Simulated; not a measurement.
PbSe (Fm-3m) from a database structure (r2SCAN+rVV10 geometry), in the program:

```
CELL_PARAMETERS angstrom
0.00000 3.06969 3.06969
3.06969 0.00000 3.06969
3.06969 3.06969 0.00000
ATOMIC_POSITIONS crystal
Pb 0.00000 0.00000 0.00000
Se 0.50000 0.50000 0.50000
```

G0W0@PBE with 428 empty bands, a screening cutoff of 220 eV and a 6×6×6 mesh (PAW, contour deformation) gives 0.745 eV over the mesh points, from a PBE gap of 0.317 eV; it sums over 443 bands with 411 plane waves in the screening and a wave cutoff of 420 eV. G0W0 values are finite-basis, finite-mesh values. Calculated for a static, non-magnetic cell.

Question: Estimate the gap with mesh 8×8×8, empty bands 93, screening cutoff 80 eV.

Answer: 0.469 eV (-0.276 eV), from a Kohn-Sham gap of 0.316 eV.

Question: Estimate the gap with empty bands 787, screening cutoff 300 eV.

Answer: 0.785 eV (+0.040 eV), from a Kohn-Sham gap of 0.317 eV.

Spin-orbit coupling is left out; in compounds of Pb, Bi, Tl or Hg it can lower a gap by up to about 1 eV, split its edges or invert the bands.

Run times: 3 timed runs behind this (inputs of 2 atoms) needed 81 s to 2.7 min of wall time each, on one NVIDIA H100 GPU, with 4 threads of AMD EPYC 7R13 (Zen 3). The hosts were shared, and the program was a development build.
